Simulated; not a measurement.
Sensitivity of the gradients in BHPb2O4 to the input

Cell: a Materials Project structure (computed, not necessarily an observed phase), taken as it stands.

```cif
data_BHPb2O4
_symmetry_space_group_name_H-M 'C2/m'
_symmetry_Int_Tables_number 12
_cell_length_a 13.1818
_cell_length_b 5.8511
_cell_length_c 7.6311
_cell_angle_alpha 90.000
_cell_angle_beta 116.594
_cell_angle_gamma 90.000
loop_
_atom_site_label
_atom_site_type_symbol
_atom_site_symmetry_multiplicity
_atom_site_Wyckoff_symbol
_atom_site_fract_x
_atom_site_fract_y
_atom_site_fract_z
B B 4 i 0.3296 0.0000 0.3383
H H 4 i 0.4543 0.0000 0.6092
Pb5 Pb 4 i 0.0594 0.0000 0.2608
Pb7 Pb 4 i 0.6519 0.0000 0.0627
O9 O 4 i 0.4096 0.0000 0.2682
O11 O 4 i 0.3680 0.0000 0.5434
O13 O 4 i 0.2156 0.0000 0.2128
O15 O 4 g 0.5000 0.2471 0.0000
```

One atom of each set is listed; the run and its k-mesh use a cell of 16 atoms with edges of 7.21, 7.21, 7.63 Å.

Reference run. Computed with an electronic-structure code: DFT, PBE, plane waves and PAW, scalar-relativistic, 420 eV cutoff, Γ-centred 4×4×3 k-points, Fermi–Dirac smearing 0.02 eV.

Task: The input is changed as follows: `scf.initial_density.chi_scale`: not typed → 0.0. What happens to V_zz (10²¹ V/m²) and η?

Result: 

```json
{"site": "B", "V_zz reference": "2.40", "η reference": "0.23", "V_zz changed": "2.40", "η changed": "0.23"}
{"site": "H", "V_zz reference": "2.33", "η reference": "0.09", "V_zz changed": "2.33", "η changed": "0.09"}
{"site": "Pb5", "V_zz reference": "-39.6", "η reference": "0.30", "V_zz changed": "-39.6", "η changed": "0.30"}
{"site": "Pb7", "V_zz reference": "-34.5", "η reference": "0.45", "V_zz changed": "-34.5", "η changed": "0.45"}
{"site": "O9", "V_zz reference": "4.93", "η reference": "0.15", "V_zz changed": "4.93", "η changed": "0.15"}
{"site": "O11", "V_zz reference": "8.24", "η reference": "0.42", "V_zz changed": "8.24", "η changed": "0.42"}
{"site": "O13", "V_zz reference": "5.53", "η reference": "0.53", "V_zz changed": "5.53", "η changed": "0.53"}
{"site": "O15", "V_zz reference": "-0.93", "η reference": "0.94", "V_zz changed": "-0.93", "η changed": "0.94"}
```

All printed values agree. Mixing, solver and start steer the path to self-consistency, not the state that is reached here. SCF iterations: 9 and 12.

On the reference run: Spin–orbit coupling is left out, which by the program's warning shifts gradients at and beside heavy atoms such as Pb by some per cent, and by up to a factor of two.

Timing: of two timed runs behind this (inputs of 16 atoms), the shorter needed 31 s of wall time and the longer 35 s, on one thread of Intel Xeon Platinum 8488C (Sapphire Rapids). Launch command: `dft run input.yaml --threads 1 --pin off --max-ram 2560MiB --backend cpu --events-out ev --progress --plain --runs-dir out`. The hosts were shared with other jobs. The program was a development build.
